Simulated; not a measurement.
## NbP$_{2}$ at several levels of theory

One geometry, relaxed with PBE, and single points on it; plane waves with PAW potentials, scalar-relativistic unless the row names spin-orbit coupling. No spin polarisation. Meshes are on the primitive cell of 6 atoms. Gaps are the least over mesh and band path; pressure is positive in compression. Smearing is Gaussian, 0.10 eV.

```
CELL_PARAMETERS angstrom
4.44542 -1.64168 0.00625
4.44542 1.64168 0.00625
-3.67410 0.00000 6.61512
ATOMIC_POSITIONS crystal
Nb 0.84041 0.84041 0.79964
Nb 0.15959 0.15959 0.20036
P 0.59688 0.59688 0.89980
P 0.40312 0.40312 0.10020
P 0.13391 0.13391 0.52597
P 0.86609 0.86609 0.47403
```

```tsv
level	cutoff (eV)	k mesh	gap (eV)	pressure (GPa)	rough cost with bands (core-min)
PBE	420	12×12×6	0	0.0	1.8
```

Task: What do r2SCAN, PBE with spin-orbit coupling, PBEsol give on the same cell?

Result:
| level | cutoff (eV) | k mesh | gap (eV) | pressure (GPa) | rough cost with bands (core-min) |
| --- | --- | --- | --- | --- | --- |
| r2SCAN | 500 | 12×12×6 | 0 | -0.4 | 2.9 |
| PBE with spin-orbit coupling | 420 | 12×12×6 | 0 | 0.0 | 2.9 |
| PBEsol | 420 | 12×12×6 | 0 | -4.8 | 1.8 |

Hardware used for the timed runs behind this: one thread of AMD EPYC 9R45 (Zen 5). The hosts were shared, and the program was a development build.
